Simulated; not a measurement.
# MnSe (Fm-3m): further runs

The runs below take MnSe through band structure, single point, equation of state, with BHLYP.

Everything below comes from runs of the program. Logs are shortened: lines on timing, memory, paths and dates and some standing lists are left out, and cuts for length are marked.

### 1 The structure

The structure is cubic, space group Fm-3m (No. 225). Conventional cell: a = 5.469 Å, b = 5.469 Å, c = 5.469 Å, α = 90.00°, β = 90.00°, γ = 90.00°. Around Se (site symmetry m-3m) lie 6 Mn at 2.73 Å. Around Mn (site symmetry m-3m) lie 6 Se at 2.73 Å.

The cell is a database's computed one.

### 2 Band structure, BHLYP, collinear spin, ferromagnetic start

Contents of input.yaml:

```yaml
crystal:
  lattice:
    - [0.0, 2.7342916492, 2.7342916492]
    - [2.7342916492, 0.0, 2.7342916492]
    - [2.7342916492, 2.7342916492, 0.0]
  atoms:
    - { symbol: Se, position: [0.5, 0.5, 0.5] }
    - { symbol: Mn, position: [0.0, 0.0, 0.0], spin: 4.0 }
hamiltonian:
  xc: { name: BHLYP }
  pseudopotentials: { kind: paw }
magnetization:
  spin_polarized: true
kpoints:
  mp_grid: { grid: [5, 5, 5] }
  band_path:
    path:
      - [[0.0, 0.0, 0.0], [0.5, 0.0, 0.5], [0.5, 0.25, 0.75], [0.375, 0.375, 0.75], [0.0, 0.0, 0.0], [0.5, 0.5, 0.5], [0.625, 0.25, 0.625], [0.5, 0.25, 0.75], [0.5, 0.5, 0.5], [0.375, 0.375, 0.75]]
      - [[0.625, 0.25, 0.625], [0.5, 0.0, 0.5]]
    npoints: 4
scf:
  occupations: { method: fermi_dirac, width: 0.05 }
  n_extra_bands: 6
output:
  forces: true
  stress: true
  eigenvalues: true
  fatbands: false
```

Potentials or basis: built-in PAW.

On the command line:

```sh
$ dft run input.yaml --threads 2 --pin off --max-ram 5632MiB --backend cpu --events-out ev --progress --plain --runs-dir out
```

Standard output:

```text
Warning: output.stress: scf.convergence.dr2_threshold = 1e-7 eV (the SCF's general default) is looser than the 2e-10 eV advised for a printed stress (1e-10 eV for each atom of the cell: 2). What an SCF threshold leaves in a stress goes as its square root, and in the free energy as the threshold itself, and one threshold admits the most on a small cell: of the crystals measured, under no hybrid functional and no lock of the moments, on runs that ended without the residual-converged pass, on stresses that held no estimate of that error, the worst erred by over 100 MPa in a component at 1e-7 eV an atom and by under 5 at 1e-10. Set scf.convergence.dr2_threshold to 2e-10 eV or tighter. The threshold is an SCF's pass mark: one that does not reach it within its budget of iterations ends unconverged, or closes short of it on a stop that the run arms, and scf.convergence.dr2_threshold's page says what that costs each kind of run
Warning: output.stress: scf.exx.energy_threshold = 1e-6 eV is looser than the 2e-8 eV advised for a stress under a hybrid functional (1e-8 eV for each atom of the cell: 2). Every SCF of the exchange loop can meet its threshold on dr2 while the loop round them stops early: no threshold on dr2 bounds what that leaves in the stress. Set scf.exx.energy_threshold to 2e-8 eV or tighter. The threshold is the loop's pass mark: a loop that does not reach it within its budget of cycles ends unconverged, and scf.exx.energy_threshold's page has the law
Warning: RAYON_NUM_THREADS=2 ignored (pool sized by the plan → 2); use --threads N
scf.n_extra_bands = 6 over 16 filled bands (N_el = 31.0): the run solves 22 bands
Engine: dft, aarch64-unknown-linux-gnu
Pseudopotentials: kind: paw
Pseudopotential: Se, paw, valence charge 16, recommended cutoff 420 eV (normal), Se.paw
Pseudopotential: Mn, paw, valence charge 15, recommended cutoff 420 eV (normal), Mn.paw
Functional definition: BHLYP
  parameter a = 0.5
  exchange = (1 - a)*b88_x + a*exact_x
  correlation = lyp_c
Crystal: 2 atoms, lattice volume = 40.885 Å³
Basis set: ecut = 420 eV, 821 PW (Γ), exchange–correlation on 54×54×54 points (8 copies of the dense FFT grid, shifted against one another)
Bands: 22, of which v1, the nominal top of the filled ones, is band 16 counted from 1 (15 counted from 0)
Symmetry: 48 space group operations
Space group: Fm-3m (ITA 225), of the structure as read, at distance tolerance 3.4e-5 Å
Magnetic group: BNS 225.116 (UNI 1618), of the structure as read, at distance tolerance 3.4e-5 Å
k-points: 10 of 125
Non-local potential: Se, projectors of the file, l = 0: 2, l = 1: 2, l = 2: 3, l = 3: 1
Non-local potential: Mn, projectors of the file, l = 0: 3, l = 1: 2, l = 2: 3, l = 3: 1
PAW form: soft (Blöchl's): semilocal exchange-correlation on the pseudo side does not see the compensation charge
PAW frozen core: Se, regenerated for the run's functional, and the local potential with it (the file was generated under x = pbe(κ = 0.804, μ = 0.2195149727645171), c = pbe(β = 0.06672455060314922))
PAW frozen core: Mn, regenerated for the run's functional, and the local potential with it (the file was generated under x = pbe(κ = 0.804, μ = 0.2195149727645171), c = pbe(β = 0.06672455060314922))
PAW one-centre angular grid: Se, 590 points (default); XC on 64 Gauss nodes
PAW one-centre angular grid: Mn, 590 points (default); XC on 64 Gauss nodes
Initial density: superposition of atomic densities (chi_scale 0.1, normalization cell, long waves kept (reshape's long-wave potential 0.00 eV rms))
Starting moments: Σ|m| = 4 μB on 1 of 2 sites
Initial wavefunctions: pseudopotential atomic-orbital guess
Functional: x = b88, c = lyp, warm-up for x = 0.5 b88 + 0.5 exact, c = lyp
SCF iter   1: F=—  HF=-9392.904125 eV  |F-HF|=—  |Δ(HF+E_count)|=         —  Δρ=3.25e-1 (↑1.04e-1 ↓3.25e-1)  dr2=8.31e1  dr2_m=5.44e0  M=1.463 μB ∫|m|=1.769 μB  β_m=0.30  ethr=1.00e-1  ⟨swp⟩=6.4  Hψ=1221  notcnv=0
preconditioner: auto → none  [insulator: Δε(μ)=0.201 eV  Ē_g=9.630 eV  σ=0.050 eV  W_gap=0.55  n_scr=14 (ndim 8)  ℏωp=20.9 eV  f_vac=0.000  D(μ)=3.56/eV (n_scr^D=50)]
SCF iter   2: F=—  HF=-9403.636149 eV  |F-HF|=—  |Δ(HF+E_count)|=    1.07e1  Δρ=4.02e-1 (↑4.02e-1 ↓1.43e-1)  dr2=1.24e2  dr2_m=6.76e0  M=1.573 μB ∫|m|=1.580 μB  β_m=0.30  ethr=1.00e-1  ⟨swp⟩=4.7  Hψ=1301  notcnv=0  defer=1
preconditioner: auto → Kerker (q_TF=auto, 2.605 Å⁻¹)  [metal: Δε(μ)=0.103 eV  Ē_g=10.372 eV  σ=0.050 eV  W_gap=0.40  n_scr=14 (ndim 8)  ℏωp=20.9 eV  f_vac=0.000  D(μ)=3.45/eV (n_scr^D=50)]
spin=Collinear: Kerker preconditioning applied to the charge; magnetization (m = ρ↑ − ρ↓) channel mixes plain (no charge-response kernel on spin).
iter 3 solved again at ethr=7.48e-3 eV; its pass at ethr=1.00e-1 eV (dr2=2.32e0 eV) is discarded
SCF iter   3: F=—  HF=-9386.873246 eV  |F-HF|=—  |Δ(HF+E_count)|=    1.68e1  Δρ=1.00e-1 (↑3.95e-2 ↓1.00e-1)  dr2=2.31e0  dr2_m=1.61e0  M=4.161 μB ∫|m|=4.163 μB  β_m=1.00  ethr=7.48e-3  ⟨swp⟩=2.2  Hψ=2037  notcnv=0
SCF iter   4: F=—  HF=-9386.420854 eV  |F-HF|=—  |Δ(HF+E_count)|=   4.52e-1  Δρ=3.20e-2 (↑1.39e-2 ↓3.20e-2)  dr2=7.28e-1  dr2_m=5.68e-2  M=4.340 μB ∫|m|=4.343 μB  β_m=1.00  ethr=7.44e-3  ⟨swp⟩=2.5  Hψ=900  notcnv=0
[... 48 lines left out ...]
SCF iter   7: F=—  HF=-9382.469731 eV  |F-HF|=—  |Δ(HF+E_count)|=   6.50e-9  Δρ=5.32e-6 (↑5.32e-6 ↓8.99e-7)  dr2=3.38e-7  dr2_m=3.00e-9  M=5.000 μB ∫|m|=5.007 μB  β_m=0.87  ethr=1.75e-10  ⟨swp⟩=3.3  Hψ=923  notcnv=0
Mixer restart at iter 7: flushing history
SCF iter   8: F=—  HF=-9382.469733 eV  |F-HF|=—  |Δ(HF+E_count)|=   1.48e-6  Δρ=2.01e-5 (↑2.01e-5 ↓1.06e-5)  dr2=8.00e-8  dr2_m=8.10e-8  M=5.000 μB ∫|m|=5.007 μB  β_m=0.87  ethr=2.71e-11  ⟨swp⟩=4.9  Hψ=1536  notcnv=0
SCF iter   9: F=—  HF=-9382.469733 eV  |F-HF|=—  |Δ(HF+E_count)|=   1.54e-7  Δρ=6.81e-6 (↑3.59e-6 ↓6.81e-6)  dr2=1.19e-8  dr2_m=9.37e-9  M=5.000 μB ∫|m|=5.007 μB  β_m=0.93  ethr=2.71e-11  ⟨swp⟩=4.3  Hψ=1255  notcnv=0
SCF iter  10: F=—  HF=-9382.469733 eV  |F-HF|=—  |Δ(HF+E_count)|=   2.39e-8  Δρ=4.96e-6 (↑4.96e-6 ↓8.57e-7)  dr2=9.70e-9  dr2_m=1.63e-9  M=5.000 μB ∫|m|=5.007 μB  β_m=0.78  ethr=2.16e-11  ⟨swp⟩=3.9  Hψ=1087  notcnv=0
SCF iter  11: F=-9382.469733 eV  HF=-9382.469733 eV  |F-HF|=2.18e-11  |Δ(HF+E_count)|=   6.16e-9  Δρ=3.75e-7 (↑3.75e-7 ↓2.03e-7)  dr2=4.40e-11  dr2_m=2.45e-11  M=5.000 μB ∫|m|=5.007 μB  ethr=2.16e-11  ⟨swp⟩=3.2  Hψ=986  notcnv=0
SCF 4 converged in 11 iterations: F = -9382.469733 eV  dr2 = 4.40e-11
  Residual-converged pass: ⟨swp⟩=2.4  Hψ=686  notcnv=0  max |occ|·‖R‖ = 2.4e-6 eV (tolerance 2.4e-6 eV)  dr2=4.39e-11  dr2_m=2.50e-11  dr2_onsite=2.25e-11  max |Δocc| = 0.0e0
hybrid outer 3: dexx = +3.112e-4 eV, tail = 3.19e-6 eV, magnetization grown 1.0266 times (not accepted), Δε = 9.67e-2 eV (about 4.74e-3 eV left of the loop's levels)
Frozen-core exchange: fock
SCF iter   1: F=—  HF=-9382.469739 eV  |F-HF|=—  |Δ(HF+E_count)|=         —  Δρ=7.78e-6 (↑7.78e-6 ↓3.06e-6)  dr2=1.41e-8  dr2_m=4.26e-9  M=5.000 μB ∫|m|=5.007 μB  β_m=0.30  ethr=5.14e-8  ⟨swp⟩=3.7  Hψ=975  notcnv=0
preconditioner: auto → none  [insulator: Δε(μ)=4.219 eV  Ē_g=15.816 eV  σ=0.050 eV  W_gap=1.00  n_scr=14 (ndim 8)  ℏωp=20.9 eV  f_vac=0.008  D(μ)=0.00/eV (n_scr^D=0)]
SCF iter   2: F=—  HF=-9382.469739 eV  |F-HF|=—  |Δ(HF+E_count)|=   9.10e-8  Δρ=5.86e-6 (↑5.86e-6 ↓3.13e-6)  dr2=8.99e-9  dr2_m=2.47e-9  M=5.000 μB ∫|m|=5.007 μB  β_m=0.47  ethr=3.42e-11  ⟨swp⟩=4.8  Hψ=1481  notcnv=0
SCF iter   3: F=-9382.469739 eV  HF=-9382.469739 eV  |F-HF|=1.78e-10  |Δ(HF+E_count)|=   1.36e-9  Δρ=2.25e-6 (↑2.25e-6 ↓8.65e-7)  dr2=7.50e-10  dr2_m=5.56e-10  M=5.000 μB ∫|m|=5.007 μB  ethr=2.77e-11  ⟨swp⟩=3.8  Hψ=1038  notcnv=0
SCF 5 converged in 3 iterations: F = -9382.469739 eV  dr2 = 7.50e-10
  Residual-converged pass: ⟨swp⟩=2.5  Hψ=728  notcnv=0  max |occ|·‖R‖ = 2.3e-6 eV (tolerance 2.4e-6 eV)  dr2=7.47e-10  dr2_m=5.56e-10  dr2_onsite=6.99e-10  max |Δocc| = 0.0e0
hybrid outer 4: dexx = +6.421e-8 eV, tail = 1.47e-8 eV, Δε = 7.63e-4 eV (about 9.88e-5 eV left of the loop's levels), ΔF = 1.89e-29 eV/Å (tail 2.25e-29)
NSCF: frozen V_eff on 42 k-points
this state was not tested for a lower state beside it, because the functional holds exact exchange (a hybrid, or Hartree-Fock), whose exchange loop this test does not read (fock_operator); the stability check (scf.self_checks: high) cannot read this state: a pseudopotential is PAW: the check reads norm-conserving sets alone
hybrid SCF converged: 4 outer / 24 inner (+15 warm-up), last move |dexx| = 6.42e-8 eV, tail = 1.47e-8 eV
Magnetization: 5.0000 μB (18.0000 up, 13.0000 down)
Absolute magnetization: 5.0003 μB (∫|ρ↑−ρ↓|, with the PAW one-centre terms)
Spin contamination: 0.0070 ħ² per cell (⟨S²⟩ above its minimum at these occupations)
Per-site moments (μB) at R_I (Å): [(0.11709972094237643, 1.127895305295), (4.651205268438225, 1.127895305295)]
Free energy (F): -9382.469739 eV
Frozen-core exchange: fock
Harris-Foulkes:  -9382.469739 eV  (|F-HF|=1.78e-10)
Internal energy: -9382.469739 eV  (E = F + TS)
E sigma→0 (E₀):  -9382.469739 eV
Fermi energy:    11.284045 eV
--- Per-component energies (eV) ---
  E_band       = -850.263333
  E_kinetic    = 418.449272
  E_local      = -4444.763099  (includes V_loc(G=0)·N_el)
  E_nonlocal   = -344.105800
  E_hartree    = 2031.080549
  E_xc         = -113.227695
  E_vxc        = -125.345660  (∫ρ·V_xc dr)
  E_exx        = -297.826289  (= α·E_x^exact, valence–valence)
  E_paw        = -3037.698344  (= ΣΔE_a)
  E_vpaw       = 178.994054  (= ΣTr[D̂ρ^β])
  E_aug_tail   = -0.000622  (compensation charges beyond the density's cutoff)
  E_ewald      = -3592.141964
  E_core_change = -2.235748  (= ΣΔE_core)
  E_smearing   = -0.000000  (= −TS)
  E_closure    = 0.000000  (closes the sum)
  Σ components = -9382.469739   (vs F -9382.469739, Δ=0.00e0)
--- Forces (eV/Å), atoms counted from 1 ---
  atom   1  Se    -0.00000000     0.00000000     0.00000000
  atom   2  Mn     0.00000000    -0.00000000     0.00000000
  max |Σ_I F_I| component: 4.47e-29 eV/Å
--- Stress (GPa, compression-positive) ---
        4.896052      -0.000000       0.000000
        0.000000       4.896052       0.000000
       -0.000000      -0.000000       4.896052
  P = ⅓ Tr σ = 4.8961 GPa (48.961 kbar)
--- Band table (eV; the first three rows and the last of 20) ---
  k-point 0 ↑: bands = ["-83.8276", "-49.9529", "-49.9529", "-49.9529", "-45.1836", "-45.1836", "-45.1759", "-45.1759", "-45.1759", "-7.3494", "2.3866", "2.3866", "2.4889", "2.4889", "2.4889", "8.0548", "8.0548", "8.0548", "14.1485", "21.4175", "21.4175", "21.4175"]
  k-point 1 ↑: bands = ["-83.8275", "-49.9542", "-49.9531", "-49.9531", "-45.1833", "-45.1833", "-45.1758", "-45.1758", "-45.1757", "-6.9467", "2.1482", "2.1482", "2.3237", "2.5710", "2.5710", "5.8000", "8.4245", "8.4245", "15.9978", "19.9283", "20.5126", "20.5126"]
  k-point 2 ↑: bands = ["-83.8274", "-49.9562", "-49.9534", "-49.9534", "-45.1829", "-45.1829", "-45.1757", "-45.1757", "-45.1755", "-6.1310", "1.4844", "1.7963", "1.7963", "2.7237", "2.7237", "4.0293", "9.0351", "9.0351", "15.7113", "18.4480", "18.4480", "21.4585"]
  k-point 9 ↓: bands = ["-76.3151", "-45.1538", "-45.1535", "-45.1494", "-45.1493", "-45.1491", "-41.4007", "-41.3986", "-41.3941", "-5.4778", "3.9239", "5.1906", "5.9783", "15.4327", "15.4508", "16.5674", "17.1222", "17.1653", "18.5601", "20.4085", "21.6095", "23.2069"]
```

It took 5.1 min on 2 threads of Arm Neoverse V2, shared host; peak memory 0.99 GiB.

Results:

```yaml
Free_energy: -9382.4697 eV
Pressure: 4.9 GPa
Band_gap_along_the_path: 3.90 eV, indirect (least direct gap 5.70 eV)
Net_moment: 5.00 μB per cell
Absolute_moment: 5.00 μB per cell
Site_moments: Se +0.12; Mn +4.65 μB
```

Levels at the corners of the path, in eV from the valence-band top:
Spin up:
```
point  band 14  band 15  band 16  band 17  band 18  band 19  band 20  band 21  band 22
    Γ    -6.67    -6.67    -1.10    -1.10    -1.10     4.99    12.26    12.26    12.26
    X    -6.31    -5.92    -5.91    -3.09    -3.09     3.90     8.53    15.18    16.03
    W    -6.31    -6.08    -4.36    -4.36    -3.18     7.56    10.21    11.27    11.27
    K    -6.35    -6.26    -4.88    -4.21    -1.97     5.66    10.05    12.93    13.14
    Γ    -6.67    -6.67    -1.10    -1.10    -1.10     4.99    12.26    12.26    12.26
    L    -6.41    -6.41    -5.28     0.00     0.00     6.38     8.98     8.98    12.49
    U    -6.35    -6.26    -4.88    -4.21    -1.97     5.66    10.05    12.93    13.14
    W    -6.31    -6.08    -4.36    -4.36    -3.18     7.56    10.21    11.27    11.27
    L    -6.41    -6.41    -5.28     0.00     0.00     6.38     8.98     8.98    12.49
    K    -6.35    -6.26    -4.88    -4.21    -1.97     5.66    10.05    12.93    13.14
    U    -6.35    -6.26    -4.88    -4.21    -1.97     5.66    10.05    12.93    13.14
    X    -6.31    -5.92    -5.91    -3.09    -3.09     3.90     8.53    15.18    16.03
```
Spin down:
| point | band 11 | band 12 | band 13 | band 14 | band 15 | band 16 |
| --- | --- | --- | --- | --- | --- | --- |
| Γ | -0.71 | -0.71 | -0.71 | 5.84 | 5.92 | 5.92 |
| X | -5.62 | -2.73 | -2.73 | 4.08 | 5.02 | 6.78 |
| W | -4.56 | -4.56 | -3.79 | 6.14 | 6.87 | 6.87 |
| K | -5.09 | -4.59 | -2.70 | 5.21 | 6.81 | 7.57 |
| Γ | -0.71 | -0.71 | -0.71 | 5.84 | 5.92 | 5.92 |
| L | -6.56 | -2.37 | -2.37 | 6.81 | 7.60 | 7.63 |
| U | -5.09 | -4.59 | -2.70 | 5.21 | 6.81 | 7.57 |
| W | -4.56 | -4.56 | -3.79 | 6.14 | 6.87 | 6.87 |
| L | -6.56 | -2.37 | -2.37 | 6.81 | 7.60 | 7.63 |
| K | -5.09 | -4.59 | -2.70 | 5.21 | 6.81 | 7.57 |
| U | -5.09 | -4.59 | -2.70 | 5.21 | 6.81 | 7.57 |
| X | -5.62 | -2.73 | -2.73 | 4.08 | 5.02 | 6.78 |

Caveat: the magnetic or orbital state may not be the lowest; a cell with one magnetic atom can't hold antiferromagnetic order, which such compounds often take; the PAW data sets come from PBE, with cores solved anew for the run's functional, which leaves a small shift of forces and pressure; the thresholds are loose for stress.

(Continued in part 2 of 2.)
